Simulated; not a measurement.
Input and command of a calculation (plane waves; scalar-relativistic PAW potentials unless the input names others):

```yaml
crystal:
  lattice:
    - [-2.8932841652, -5.5330992716, 2.8932841652]
    - [-5.7083674626, -2.7665496358, -2.8150832974]
    - [2.8025685905, -5.4423836968, -2.8025685904]
  atoms:
    - { symbol: Ga, position: [0.1837636042, 0.714929313, 0.4499710231] }
    - { symbol: Ga, position: [0.9008461158, 0.2365377208, 0.5271313369] }
    - { symbol: Ga, position: [0.4397610345, -0.0151410398, 0.529499955] }
    - { symbol: Ga, position: [0.5912866613, 0.6818077065, 1.029499955] }
    - { symbol: Ga, position: [0.3040505032, 0.4301289459, 1.0271313369] }
    - { symbol: Ga, position: [0.0653595838, -0.0482626463, 0.9499710231] }
    - { symbol: "N", position: [0.2749590234, 0.7054608069, 0.1205002577] }
    - { symbol: Sb, position: [0.9630380433, 0.3268505729, 0.1252923633] }
    - { symbol: Sb, position: [0.6153163083, 1.0259943674, 0.1226050639] }
    - { symbol: Sb, position: [0.8079773423, 0.6406722993, 0.6226050639] }
    - { symbol: Sb, position: [0.4565552829, 0.3398160938, 0.6252923633] }
    - { symbol: "N", position: [0.1470864969, 0.9612058598, 0.6205002577] }
basis:
  ecutwfc: 420
kpoints:
  mp_grid: { grid: [8, 8, 6], kspacing: 0.3 }
hamiltonian:
  xc: pbe
scf:
  occupations: { method: gaussian, width: 0.1 }
  max_iter: 80
output:
  forces: true
  eigenvalues: true
  stress: true
```

```bash
dft run input.yaml --threads 2 --pin off --max-ram 5120MiB --backend cpu --events-out ev --progress --plain --runs-dir out
```

Question: Will this input run?

Answer: The program refuses it, because of a mesh typed together with a spacing (kpoints.mp_grid.kspacing: not typed → 0.3). Without that key it is accepted.

Abridged log:
```
Error: invalid value for `kpoints.mp_grid.kspacing`: mutually exclusive with `grid` — set one or the other
```